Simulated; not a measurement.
LiPb: strain energy, fitted

LiPb, Pm-3m, a = 3.515 Å. The structure is a COD entry; whether it is the stable form wasn't checked. The program: PBEsol, PAW, 420 eV, Γ-centred 14×14×14 mesh on 2 atoms, Gaussian smearing 0.10 eV; no spin polarisation. Series: strain along c alone, the other axes held, atoms fixed by symmetry; x is the strain in per cent. y is the free energy over the unstrained cell, V0 = 21.716 Å³/atom.

```tsv
x (%)	y (meV/atom)
-4.5	?
-3.0	3.51
-1.5	0.72
0.0	0.00
1.5	0.99
3.0	3.68
4.5	7.93
```

Fit y = c2 x² + c3 x³ to the other rows, turn c2 into a modulus, and predict the missing energy.

Least squares on the rows shown. y = 0.3921 x² + 0.0004696 x³. In eV per unit strain² c2 is 3.921; this is C33 with relaxed ions (E = ½ C33 V0 ε²): 2 × 3.921 × 160.2 / (21.716) = 58 GPa. The unstrained cell keeps some stress along the strain, worth a slope of 0.11 meV/atom per %, which the form leaves out. With a term in x⁴ added, the coefficient of x² becomes 0.4118, 5 % more, which shows how far this figure hangs on the form. At x = -4.5 the fit asked for gives 7.90 meV/atom. The run gave 8.71 meV/atom, so the fit is 0.81 meV/atom too low, 9.3 % of the span of the series, against an rms of 0.11 meV/atom on the fitted rows. The row lies outside the fitted range. With a term in x⁴ added, a fit to the same known rows predicts 7.36 meV/atom, further off still.

Spin–orbit coupling is left out, which can shift energies with elements as heavy as these.

Run times: 7 of the runs behind this (PBEsol single point; inputs of 2 atoms) took 3.9 to 10 s of wall time each (median 8.7 s), on one thread of Arm Neoverse V1. Launch command: `dft run input.yaml --threads 1 --pin off --max-ram 2560MiB --backend cpu --events-out ev --progress --plain --runs-dir out`. The hosts were shared with other jobs. The program was a development build.
